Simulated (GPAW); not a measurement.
# Cu2O (Cuprite) (Pn-3m) in GPAW: notebook

Aim: see how the results for Cu2O (Cuprite) move with the level of theory and the settings. Levels: revPBE+D3(BJ), BLYP+D4. Tasks: equation of state.

Everything below comes from runs of GPAW 26.7.0. Logs are shortened: lines on timing, memory, paths and dates and some standing lists are left out, and cuts for length are marked. The log counts tension as positive stress, the text compression.

**Measured values to compare with.**

From “Phonons, Nature of Bonding and Their Relation to Anomalous Thermal Expansion Behavior of M2O (M=Au, Ag, Cu)”, 2013, arxiv:1311.4701, for a bulk crystal of Cu2O: bulk modulus 112 GPa.

The results are compared with them further down.

### 1 The structure

Symmetry: Pn-3m, No. 224, cubic system. The conventional cell has a = 4.260 Å, b = 4.260 Å, c = 4.260 Å, α = 90.00°, β = 90.00°, γ = 90.00°. Cu (site symmetry -3m) has 2 O at 1.84 Å as nearest neighbours. Around O (site symmetry -43m) lie 4 Cu at 1.84 Å.

### 2 Equation of state, revPBE+D3(BJ)

run.py reads:

```python
from ase import Atoms
from ase.calculators.mixing import SumCalculator
from ase.eos import EquationOfState
from ase.io import Trajectory
from ase.units import GPa
from dftd3.ase import DFTD3
from gpaw import GPAW, PW

atoms = Atoms(['Cu', 'Cu', 'Cu', 'Cu', 'O', 'O'],
              cell=[[4.26, 0.0, 0.0],
                    [0.0, 4.26, 0.0],
                    [0.0, 0.0, 4.26]],
              scaled_positions=[[0.75, 0.25, 0.75],
                                [0.75, 0.75, 0.25],
                                [0.25, 0.75, 0.75],
                                [0.25, 0.25, 0.25],
                                [0.5, 0.5, 0.5],
                                [0.0, 0.0, 0.0]],
              pbc=True)

traj = Trajectory('eos.traj', 'w')
volumes, energies = [], []
for x in [0.94, 0.96, 0.98, 1.0, 1.02, 1.04, 1.06]:
    a = atoms.copy()
    a.set_cell(atoms.cell * x**(1 / 3), scale_atoms=True)
    calc = GPAW(mode=PW(800),
                xc='revPBE',
                kpts={'size': (5, 5, 5), 'gamma': True},
                occupations={'name': 'fermi-dirac', 'width': 0.05},
                nbands=51,
                convergence={'density': 1e-05, 'energy': 1e-05},
                maxiter=150,
                txt=f'eos-{x:.2f}.txt')
    a.calc = SumCalculator([calc, DFTD3(method='revpbe', damping='d3bj')])
    energies.append(a.get_potential_energy())
    volumes.append(a.get_volume())
    p = -a.get_stress()[:3].mean() / GPa
    calc.write(f'eos-{x:.2f}.gpw')
    traj.write(a)
    print(f'{x:.2f} {volumes[-1]:10.4f} A^3 {energies[-1]:14.6f} eV {p:9.3f} GPa', flush=True)

v0, e0, B = EquationOfState(volumes, energies, eos='birchmurnaghan').fit()
print(f'V0 = {v0:.4f} A^3, E0 = {e0:.6f} eV, B0 = {B / GPa:.2f} GPa')
```

Potentials or basis: the program's PAW data sets (release 1.2.1) made for this functional, pw.

Started as:

```bash
$ OMP_NUM_THREADS=1 python run.py
```

Standard output:

```text
__  _  _
 | _ |_)|_||  |
 |__||  | ||/\| - 26.7.0

Input parameters:
  mode=PW(ecut=800.0),
  convergence={'density': 1e-05, 'energy': 1e-05},
  kpts=MonkhorstPack(size=(5, 5, 5), gamma=True),
  maxiter=150,
  nbands=51,
  occupations=Occupations(name='fermi-dirac', width=0.05),
  xc=XC(name='revPBE')

Diagonalizing LCAO Hamiltonian
Converting LCAO to pw mode
    .---------.
   /|         |
  / | Cu      |
 *  |         |
 |  |  O CuCu |
 |  .---------.
 | /Cu       /
 |/         /
 O---------*

Atoms  # Å, Bohr magnetons
|   | symbol |        x |        y |        z |    initial magnetic moments |
|---|--------|----------|----------|----------|-----------------------------|
| 0 |     Cu | 3.129778 | 1.043259 | 3.129778 | ( 0.0000,  0.0000,  0.0000) |
| 1 |     Cu | 3.129778 | 3.129778 | 1.043259 | ( 0.0000,  0.0000,  0.0000) |
| 2 |     Cu | 1.043259 | 3.129778 | 3.129778 | ( 0.0000,  0.0000,  0.0000) |
| 3 |     Cu | 1.043259 | 1.043259 | 1.043259 | ( 0.0000,  0.0000,  0.0000) |
| 4 |      O | 2.086518 | 2.086518 | 2.086518 | ( 0.0000,  0.0000,  0.0000) |
| 5 |      O | 0.000000 | 0.000000 | 0.000000 | ( 0.0000,  0.0000,  0.0000) |

Unit cell  # Å
| periodic |        x |        y |        z |  lengths |    angles |
|----------|----------|----------|----------|----------|-----------|
|      yes | 4.173037 | 0.000000 | 0.000000 | 4.173037 | 90.000000 |
|      yes | 0.000000 | 4.173037 | 0.000000 | 4.173037 | 90.000000 |
|      yes | 0.000000 | 0.000000 | 4.173037 | 4.173037 | 90.000000 |

Number of symmetries: 24
Symmetry operations  # r_c * U_cc + t_c -> r_c
|    | kind |            matrix            |
|----|------|------------------------------|
|  0 |  E   |  1, 0, 0,  0, 1, 0,  0, 0, 1 |
|  1 |  σ   |  1, 0, 0,  0, 0, 1,  0, 1, 0 |
|  2 |  σ   |  1, 0, 0,  0, 0,-1,  0,-1, 0 |
|  3 |  C2  |  1, 0, 0,  0,-1, 0,  0, 0,-1 |
|  4 |  σ   |  0, 1, 0,  1, 0, 0,  0, 0, 1 |
|  5 |  C3  |  0, 1, 0,  0, 0, 1,  1, 0, 0 |
|  6 |  C3  |  0, 1, 0,  0, 0,-1, -1, 0, 0 |
|  7 |  S4  |  0, 1, 0, -1, 0, 0,  0, 0,-1 |
|  8 |  C3  |  0, 0, 1,  1, 0, 0,  0, 1, 0 |
|  9 |  σ   |  0, 0, 1,  0, 1, 0,  1, 0, 0 |
| 10 |  S4  |  0, 0, 1,  0,-1, 0, -1, 0, 0 |
| 11 |  C3  |  0, 0, 1, -1, 0, 0,  0,-1, 0 |
| 12 |  C3  |  0, 0,-1,  1, 0, 0,  0,-1, 0 |
| 13 |  σ   |  0, 0,-1,  0, 1, 0, -1, 0, 0 |
| 14 |  S4  |  0, 0,-1,  0,-1, 0,  1, 0, 0 |
| 15 |  C3  |  0, 0,-1, -1, 0, 0,  0, 1, 0 |
| 16 |  S4  |  0,-1, 0,  1, 0, 0,  0, 0,-1 |
| 17 |  C3  |  0,-1, 0,  0, 0, 1, -1, 0, 0 |
| 18 |  C3  |  0,-1, 0,  0, 0,-1,  1, 0, 0 |
| 19 |  σ   |  0,-1, 0, -1, 0, 0,  0, 0, 1 |
| 20 |  C2  | -1, 0, 0,  0, 1, 0,  0, 0,-1 |
| 21 |  S4  | -1, 0, 0,  0, 0, 1,  0,-1, 0 |
| 22 |  S4  | -1, 0, 0,  0, 0,-1,  0, 1, 0 |
| 23 |  C2  | -1, 0, 0,  0,-1, 0,  0, 0, 1 |

BZ-sampling:
  Number of BZ points: 125
  Number of IBZ points: 10

  Monkhorst-Pack size: [5, 5, 5]
  Monkhorst-Pack shift: [0, 0, 0]

K-points  # in reciprocal-cell coordinates
|   |                                coordinates |     weight |
|---|--------------------------------------------|------------|
| 0 | (  0.00000000,   0.00000000,   0.00000000) | 0.00800000 |
| 1 | (  0.20000000,   0.00000000,   0.00000000) | 0.04800000 |
| 2 | (  0.20000000,   0.20000000,   0.00000000) | 0.09600000 |
| 3 | (  0.20000000,   0.20000000,   0.20000000) | 0.06400000 |
| 4 | (  0.40000000,   0.00000000,   0.00000000) | 0.04800000 |
| 5 | (  0.40000000,   0.20000000,   0.00000000) | 0.19200000 |
| 6 | (  0.40000000,   0.20000000,   0.20000000) | 0.19200000 |
| 7 | (  0.40000000,   0.40000000,   0.00000000) | 0.09600000 |
| 8 | (  0.40000000,   0.40000000,   0.20000000) | 0.19200000 |
| 9 | (  0.40000000,   0.40000000,   0.40000000) | 0.06400000 |

Plane wave coefficients: 3759
Cutoff: 800.0 eV

Spin-components: 1 (collinear spins)
Bands:           51
Projectors:      34
Spin-degeneracy: 2
Datatype:        complex128

Parallelization:
  kpt:    1
  domain: 1
  band:   1

Density:
  Valence electrons: 56.0
  Components: 1
  Grid points: [28 28 28]
  Charge: 0.0  # |e|

Potential:
  Grid points: [28 28 28]

species:
  Cu:
    name:    Copper
    Z:       29.0
    valence: 11
    core:    18
    charge:  0.0  # [|e|]
    compensation charges:
      type: gauss
      rc: 0.33  # [Å]
      lmax: 2
    cutoffs:
      filter: 2.06  # [Å]
      core: 2.43  # [Å]
    projectors
    | kind |    occ | energy [eV] | rcut [Å] |
    |------|--------|-------------|----------|
    |   4s |  1.000 |      -4.507 |    1.164 |
    |   4p |  0.000 |      -0.684 |    1.164 |
    |   3d | 10.000 |      -4.958 |    1.058 |
    |    s |        |      22.704 |    1.164 |
    |    p |        |      26.527 |    1.164 |
    |    d |        |      22.253 |    1.058 |

    Using partial waves for Cu as LCAO basis

  O:
    name:    Oxygen
    Z:       8.0
    valence: 6
    core:    2
    charge:  0.0  # [|e|]
    compensation charges:
      type: gauss
      rc: 0.21  # [Å]
      lmax: 2
    cutoffs:
      filter: 1.17  # [Å]
      core: 0.83  # [Å]
    projectors
    | kind |    occ | energy [eV] | rcut [Å] |
    |------|--------|-------------|----------|
    |   2s |  2.000 |     -23.998 |    0.688 |
    |   2p |  4.000 |      -8.969 |    0.598 |
    |    s |        |       3.214 |    0.688 |
    |    p |        |      18.243 |    0.598 |
    |    d |        |       0.000 |    0.619 |

    Using partial waves for O as LCAO basis

Reference energy: -184187.085538  # eV

eigensolver:
  PPCG
  Converge bands: occupied
  niter=2

density mixing:
  MSR1-Mixer
  Pratt-step length: 0.05
  Maximum mixing coefficient: 0.75
  Old densities: 10
  SVD Regularization: 0.005
  Good broyden scale: 1.0
  Trust region scale: 1.0
  Backstep threshold: 4.0
  History deletion threshold: 6.0
  Fourier metric: weight=20.0, sigma=0.015

occupation numbers:
  Fermi-Dirac:
    width: 0.0500  # eV

poisson solver:
  ecut: 6400.0  # eV

xc functional:
  name: revPBE with 2 nearest neighbor stencil

convergence criteria:
- Maximum integral of absolute [dens]ity change: 1e-05 electrons / valence electron
- Maximum [total energy] change in last 3 cyles: 1e-05 eV / valence electron
- Maximum integral of absolute [eigenst]ate change: 4e-08 eV^2 / valence electron
maximum number of iterations: 150

SCF iterations
|iter     | |      energy | eigst |  dens |
|---------|-|-------------|-------|-------|
|iter:   1| |  -30.719146 | +0.44 |       |
|iter:   2| |  -28.414385 | -1.54 | -0.98 |
|iter:   3| |  -24.797945 | -1.15 | -1.08 |
|iter:   4| |  -24.736574 | -2.92 | -1.72 |
|iter:   5| |  -24.717969 | -3.41 | -1.89 |
|iter:   6| |  -24.717380 | -4.14 | -2.40 |
|iter:   7| |  -24.717432 | -5.72 | -3.15 |
|iter:   8| |  -24.717452c| -5.86 | -3.67 |
|iter:   9| |  -24.717443c| -6.41 | -3.99 |
|iter:  10| |  -24.717443c| -8.37c| -4.50 |
|iter:  11| |  -24.717443c| -8.18c| -4.65 |
|iter:  12| |  -24.717443c| -9.59c| -5.78c|

Converged in 12 steps
Energy contributions relative to reference atoms: (reference = -184187.085538)

Energy contributions:
  Kinetic:           5.152792
  Coulomb:         -12.117603
  Zero:              0.796567
  External:          0.000000
  Xc:              -18.549185
  Entropy:          -0.000028
  Spinorbit:         0.000000
  ----------------------------
  Free energy:     -24.717457
  Extrapolated:    -24.717443

dipole moment: (-11.698783, -11.698783, -11.698783)  # |e|*Ang

Fermi level: 6.619
Eigenvalues  # (at kpt = [0.000, 0.000, 0.000])
| band index |      eig [eV] | occ [0-2] |
|------------|---------------|-----------|
|          0 |       -14.483 |     2.000 |
|        ... |               |           |
|         20 |         4.282 |     2.000 |
|         21 |         4.282 |     2.000 |
|         22 |         4.496 |     2.000 |
|         23 |         4.496 |     2.000 |
|         24 |         4.496 |     2.000 |
|         25 |         6.233 |     1.999 |
[... 8 lines left out ...]
|         34 |        15.766 |     0.000 |
|         35 |        15.766 |     0.000 |
|        ... |               |           |
|         50 |        30.309 |     0.000 |

Gap: 0.695 eV
Transition (v -> c):
  (s=0, k=0, n=27, [0.00, 0.00, 0.00]) -> (s=0, k=0, n=28, [0.00, 0.00, 0.00])
No difference between direct/indirect transitions

Stress tensor  # eV/Ang^3
|         x |         y |         z |
|-----------|-----------|-----------|
| -0.118811 |  0.000000 |  0.000000 |
|  0.000000 | -0.118811 | -0.000000 |
|  0.000000 | -0.000000 | -0.118811 |

# Writing to eos-0.94.gpw (mode='')
```

Wall time 4.8 min (1 thread of Arm Neoverse V2, shared host); peak memory 0.37 GiB.

Results:

```
Equilibrium volume                      : 13.09 Å³/atom
Bulk modulus                            : 118 GPa
Pressure derivative of the bulk modulus : 4.7
```

Energy against volume, from the lowest point:
```tsv
volume (Å³/atom)	energy (meV/atom)
12.112	31.02
12.369	16.11
12.627	6.35
12.885	1.12
13.142	0.00
13.400	2.60
13.658	8.38
```

Caveat: with these Cu and Au data sets, volumes or pressures lay over 1.5 % or 2 GPa off other programs in two to four cells of ten; the run has no spin polarisation.

### 3 Equation of state, BLYP+D4

run.py reads:

```python
from ase.calculators.mixing import SumCalculator
from ase.eos import EquationOfState
from ase.io import Trajectory, read
from ase.units import GPa
from dftd4.ase import DFTD4
from gpaw import GPAW, PW, setup_paths

setup_paths.insert(0, '.')

atoms = read('Cu2O.cif')

traj = Trajectory('eos.traj', 'w')
volumes, energies = [], []
for x in [0.94, 0.96, 0.98, 1.0, 1.02, 1.04, 1.06]:
    a = atoms.copy()
    a.set_cell(atoms.cell * x**(1 / 3), scale_atoms=True)
    calc = GPAW(mode=PW(800),
                xc='BLYP',
                kpts={'size': (5, 5, 5), 'gamma': True},
                occupations={'name': 'fermi-dirac', 'width': 0.05},
                nbands=51,
                convergence={'density': 1e-05, 'energy': 1e-05},
                eigensolver='davidson',
                maxiter=150,
                txt=f'eos-{x:.2f}.txt')
    a.calc = SumCalculator([calc, DFTD4(method='blyp')])
    energies.append(a.get_potential_energy())
    volumes.append(a.get_volume())
    p = -a.get_stress()[:3].mean() / GPa
    calc.write(f'eos-{x:.2f}.gpw')
    traj.write(a)
    print(f'{x:.2f} {volumes[-1]:10.4f} A^3 {energies[-1]:14.6f} eV {p:9.3f} GPa', flush=True)

v0, e0, B = EquationOfState(volumes, energies, eos='birchmurnaghan').fit()
print(f'V0 = {v0:.4f} A^3, E0 = {e0:.6f} eV, B0 = {B / GPa:.2f} GPa')
```

Cu2O.cif reads:

```cif
data_Cu2O
_cell_length_a 4.26000000
_cell_length_b 4.26000000
_cell_length_c 4.26000000
_cell_angle_alpha 90.00000000
_cell_angle_beta 90.00000000
_cell_angle_gamma 90.00000000
_space_group_name_H-M_alt 'Pn-3m'
_space_group_name_Hall 'P 4n 2 3 -1n'
_space_group_IT_number 224
loop_
_space_group_symop_operation_xyz
'x,y,z'
'-y+1/2,x+1/2,z+1/2'
'-x,-y,z'
'y+1/2,-x+1/2,z+1/2'
'x,-y,-z'
'-y+1/2,-x+1/2,-z+1/2'
'-x,y,-z'
'y+1/2,x+1/2,-z+1/2'
'z,x,y'
'z+1/2,-y+1/2,x+1/2'
'z,-x,-y'
'z+1/2,y+1/2,-x+1/2'
'-z,x,-y'
'-z+1/2,-y+1/2,-x+1/2'
'-z,-x,y'
'-z+1/2,y+1/2,x+1/2'
'y,z,x'
'x+1/2,z+1/2,-y+1/2'
'-y,z,-x'
'-x+1/2,z+1/2,y+1/2'
'-y,-z,x'
'-x+1/2,-z+1/2,-y+1/2'
'y,-z,-x'
'x+1/2,-z+1/2,y+1/2'
'-x+1/2,-y+1/2,-z+1/2'
'y,-x,-z'
'x+1/2,y+1/2,-z+1/2'
'-y,x,-z'
'-x+1/2,y+1/2,z+1/2'
'y,x,z'
'x+1/2,-y+1/2,z+1/2'
'-y,-x,z'
'-z+1/2,-x+1/2,-y+1/2'
'-z,y,-x'
'-z+1/2,x+1/2,y+1/2'
'-z,-y,x'
'z+1/2,-x+1/2,y+1/2'
'z,y,x'
'z+1/2,x+1/2,-y+1/2'
'z,-y,-x'
'-y+1/2,-z+1/2,-x+1/2'
'-x,-z,y'
'y+1/2,-z+1/2,x+1/2'
'x,-z,-y'
'y+1/2,z+1/2,-x+1/2'
'x,z,y'
'-y+1/2,z+1/2,x+1/2'
'-x,z,-y'
loop_
_atom_site_label
_atom_site_type_symbol
_atom_site_symmetry_multiplicity
_atom_site_Wyckoff_symbol
_atom_site_fract_x
_atom_site_fract_y
_atom_site_fract_z
_atom_site_occupancy
Cu1 Cu 4 b 0.7500000000 0.2500000000 0.7500000000 1
O1 O 2 a 0.5000000000 0.5000000000 0.5000000000 1
```

Potentials or basis: PAW data sets generated in the run's folder for this functional, pw.

Started as:

```bash
$ gpaw-setup -f BLYP Cu O
$ OMP_NUM_THREADS=1 python run.py
```

Standard output:

```text
__  _  _
 | _ |_)|_||  |
 |__||  | ||/\| - 26.7.0

Input parameters:
  mode=PW(ecut=800.0),
  convergence={'density': 1e-05, 'energy': 1e-05},
  eigensolver=Davidson(niter=2),
  kpts=MonkhorstPack(size=(5, 5, 5), gamma=True),
  maxiter=150,
  nbands=51,
  occupations=Occupations(name='fermi-dirac', width=0.05),
  xc=XC(name='BLYP')

Diagonalizing LCAO Hamiltonian
Converting LCAO to pw mode
    .---------.
   /|         |
  / | Cu      |
 *  |         |
 |  |  O CuCu |
 |  .---------.
 | /Cu       /
 |/         /
 O---------*

Atoms  # Å, Bohr magnetons
|   | symbol |        x |        y |        z |    initial magnetic moments |
|---|--------|----------|----------|----------|-----------------------------|
| 0 |     Cu | 3.129778 | 1.043259 | 3.129778 | ( 0.0000,  0.0000,  0.0000) |
| 1 |     Cu | 1.043259 | 1.043259 | 1.043259 | ( 0.0000,  0.0000,  0.0000) |
[... 181 lines left out ...]
|iter:   9| |  -24.549559c| -6.65 | -4.03 |
|iter:  10| |  -24.549558c| -7.52c| -4.37 |
|iter:  11| |  -24.549558c| -7.98c| -4.81 |
|iter:  12| |  -24.549558c| -9.10c| -5.82c|

Converged in 12 steps
Energy contributions relative to reference atoms: (reference = -184210.976388)

Energy contributions:
  Kinetic:          27.767164
  Coulomb:         -31.703340
  Zero:              0.567395
  External:          0.000000
  Xc:              -21.180772
  Entropy:          -0.000009
  Spinorbit:         0.000000
  ----------------------------
  Free energy:     -24.549563
  Extrapolated:    -24.549558

dipole moment: (-11.659927, -11.659927, -11.659927)  # |e|*Ang

Fermi level: 6.886
Eigenvalues  # (at kpt = [0.000, 0.000, 0.000])
| band index |      eig [eV] | occ [0-2] |
|------------|---------------|-----------|
|          0 |       -14.142 |     2.000 |
|        ... |               |           |
|         20 |         4.489 |     2.000 |
|         21 |         4.489 |     2.000 |
|         22 |         4.708 |     2.000 |
|         23 |         4.708 |     2.000 |
|         24 |         4.708 |     2.000 |
|         25 |         6.435 |     2.000 |
[... 8 lines left out ...]
|         34 |        16.011 |     0.000 |
|         35 |        16.011 |     0.000 |
|        ... |               |           |
|         50 |        30.716 |     0.000 |

Gap: 0.825 eV
Transition (v -> c):
  (s=0, k=0, n=27, [0.00, 0.00, 0.00]) -> (s=0, k=0, n=28, [0.00, 0.00, 0.00])
No difference between direct/indirect transitions

Stress tensor  # eV/Ang^3
|         x |         y |         z |
|-----------|-----------|-----------|
| -0.118052 |  0.000000 |  0.000000 |
|  0.000000 | -0.118052 |  0.000000 |
|  0.000000 |  0.000000 | -0.118052 |

# Writing to eos-0.94.gpw (mode='')
```

stdout:

```text
0.94    72.6702 A^3     -28.617730 eV    10.397 GPa
0.96    74.2164 A^3     -28.709141 eV     6.986 GPa
0.98    75.7626 A^3     -28.769195 eV     3.947 GPa
1.00    77.3088 A^3     -28.801737 eV     1.243 GPa
1.02    78.8550 A^3     -28.809326 eV    -1.170 GPa
1.04    80.4011 A^3     -28.796773 eV    -3.315 GPa
1.06    81.9473 A^3     -28.762490 eV    -5.227 GPa
V0 = 78.6247 A^3, E0 = -28.810112 eV, B0 = 117.19 GPa
```

eos-0.96.txt:

```text
SCF iterations
|iter     | |      energy | eigst |  dens |
|---------|-|-------------|-------|-------|
|iter:   1| |  -30.495551 | +0.39 |       |
|iter:   2| |  -28.347070 | -1.41 | -1.00 |
|iter:   3| |  -24.812276 | -1.03 | -1.11 |
|iter:   4| |  -24.759409 | -3.18 | -1.75 |
|iter:   5| |  -24.722478 | -3.11 | -1.89 |
[... 47 lines left out ...]
|        ... |               |           |
|         50 |        30.187 |     0.000 |

Gap: 0.770 eV
Transition (v -> c):
  (s=0, k=0, n=27, [0.00, 0.00, 0.00]) -> (s=0, k=0, n=28, [0.00, 0.00, 0.00])
No difference between direct/indirect transitions

Stress tensor  # eV/Ang^3
|         x |         y |         z |
|-----------|-----------|-----------|
| -0.094721 |  0.000000 | -0.000000 |
|  0.000000 | -0.094721 |  0.000000 |
| -0.000000 |  0.000000 | -0.094721 |

# Writing to eos-0.96.gpw (mode='')
```

Run time: 4.4 min. Hardware: 1 thread of Arm Neoverse V2, shared host; peak memory 0.36 GiB.

What came out:

| Item | Value |
| --- | --- |
| Equilibrium volume | 13.10 Å³/atom |
| Bulk modulus | 117 GPa |
| Pressure derivative of the bulk modulus | 4.9 (rough: it moves with the points fitted) |

Energy against volume, from the lowest point:
```
volume (Å³/atom)  energy (meV/atom)
          12.112              31.94
          12.369              16.70
          12.627               6.69
          12.885               1.27
          13.142               0.00
          13.400               2.09
          13.658               7.80
```

Caveat: with these Cu and Au data sets, volumes or pressures lay over 1.5 % or 2 GPa off other programs in two to four cells of ten; the run has no spin polarisation.

### 4 How close it comes

Step 2. Against the measured bulk modulus of Cu2O, 112 GPa (quoted in “Phonons, Nature of Bonding and Their Relation to Anomalous Thermal Expansion Behavior of M2O (M=Au, Ag, Cu)”, 2013, arxiv:1311.4701), the calculated 118 GPa is off by +5.6 %. The fit is for a static lattice scaled at fixed shape and fixed fractional positions.

Step 3. Measured bulk modulus of Cu2O: 112 GPa (quoted in “Phonons, Nature of Bonding and Their Relation to Anomalous Thermal Expansion Behavior of M2O (M=Au, Ag, Cu)”, 2013, arxiv:1311.4701). This calculation gives 117 GPa (+4.6 %). The fit is for a static lattice scaled at fixed shape and fixed fractional positions.
